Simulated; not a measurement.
Runs of the program on EuS. It takes space group Fm-3m (No. 225, cubic). The conventional cell has a = 5.957 Å, b = 5.957 Å, c = 5.957 Å, α = 90.00°, β = 90.00°, γ = 90.00°. Around Eu (site symmetry m-3m) lie 6 S at 2.98 Å. Around S (site symmetry m-3m) lie 6 Eu at 2.98 Å.

| task | level | cell | smearing | gap on the mesh (eV) | pressure (GPa) | moment (μB) | relaxed volume (Å³/atom) |
| --- | --- | --- | --- | --- | --- | --- | --- |
| relaxation of cell and atoms | RPBE+D3(BJ) | relaxed | fermi-dirac 0.05 eV | none | 0.0 | 6.81 | 19.07 |
| single point | PBE | as given | gaussian 0.029 eV | none | (b) | 6.99 | - |
| relaxation of cell and atoms | RPBE+D4 | relaxed | fermi-dirac 0.05 eV | - | 0.0 | 6.97 | 24.44 |
| relaxation of cell and atoms | revPBE+D3(BJ) | relaxed | fermi-dirac 0.05 eV | - | 0.0 | (a) | 23.75 |
| relaxation of cell and atoms | BLYP+D3(BJ) | relaxed | fermi-dirac 0.05 eV | - | 0.0 | 6.94 | 24.19 |

Alike in all rows: potentials or basis built-in PAW; spin collinear, ferromagnetic start; k mesh 8 × 8 × 8; cutoff (eV) 420.

Question: Estimate the missing entries.

Answer: (a) 6.96; (b) -2.5.

Caveats: spin-orbit coupling is left out, which moves the levels of the heavy elements; a cell with one magnetic atom can't hold antiferromagnetic order, which such compounds often take; without U or exact exchange the f levels are misplaced, which can close gaps and shift moments and volumes; the plane-wave basis is chosen anew once the cell has moved, so the energies of steps on either side of that aren't comparable (some runs); the PAW data sets come from PBE, with cores solved anew for the run's functional, which leaves a small shift of forces and pressure (some runs); the electronic state changed during the relaxation (some runs); the volume moved by over 15 % (some runs).

A k mesh can miss the band edges, and the runs leave out spin-orbit coupling on Eu.

A gap of «none» marks a metal or a gap under the smearing width.

Wall time of the runs with 2 atoms in the input: PBE single point, 3.2 s; BLYP+D3(BJ) cell relaxation, 10 s; revPBE+D3(BJ) cell relaxation, 12 s; RPBE+D4 cell relaxation, 13 s; RPBE+D3(BJ) cell relaxation, 19 s. They ran on 2 threads of Arm Neoverse V1. Launch command: `dft run input.yaml --threads 2 --pin off --max-ram 5632MiB --backend cpu --events-out ev --progress --plain --runs-dir out`. The times give a sense of scale, and aren't a controlled comparison. The hosts were shared with other jobs. The program was a development build.
